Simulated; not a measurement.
The system is CoO.

```xyz
2
Lattice="0.0000 2.1315 2.1315 2.1315 0.0000 2.1315 2.1315 2.1315 0.0000" Properties=species:S:1:pos:R:3 pbc="T T T"
Co    0.0000    0.0000    0.0000
O     2.1315    2.1315    2.1315
```

Base run:

```yaml
Program: an electronic-structure code
Functional: PBEsol
Potentials_or_basis: built-in PAW
Cutoff: "420 eV (not typed: the program's choice for these potentials)"
k_mesh: 11 × 11 × 11
Occupations: fermi-dirac, width 0.05 eV
Spin: collinear spin, random start
Starting_moments: "[1.71, 0.0] μB"
```

Its results: band gap on the k mesh none (metal or under the smearing width); pressure -10.8 GPa.

Q: After a change of settings the same cell gave: band gap on the k mesh none (metal or under the smearing width); pressure -28.2 GPa. Which change was it?
A. spin from collinear spin, random start to no spin polarisation
B. spin from collinear spin, random start to collinear spin, ferromagnetic start; moments at the start from [1.71, 0.0] to [3.5, 0.0]
C. spin from collinear spin, random start to collinear spin, ferromagnetic start; moments at the start from [1.71, 0.0] to [2.0, 0.0]

A: A.

Caveats: semilocal functionals often make such compounds metallic where correlation or magnetic order opens a gap, which also shifts bond lengths; the PAW data sets come from PBE, with cores solved anew for the run's functional, which leaves a small shift of forces and pressure; a cell with one magnetic atom can't hold antiferromagnetic order, which such compounds often take (some runs); the pressure on the cell as given is tens of GPa (some runs); an odd number of electrons without spin polarisation forces a metal (some runs); a magnetic or distorted state may lie lower (some runs).

Run times: 4 timed runs behind this (PBEsol single point; inputs of 2 atoms) took 2.1 to 9.8 s of wall time each, on 2 threads of AMD EPYC 7571. Launch command: `dft run input.yaml --threads 2 --pin off --max-ram 5632MiB --backend cpu --events-out ev --progress --plain --runs-dir out`. The hosts were shared, so the times are rough. The program was a development build.
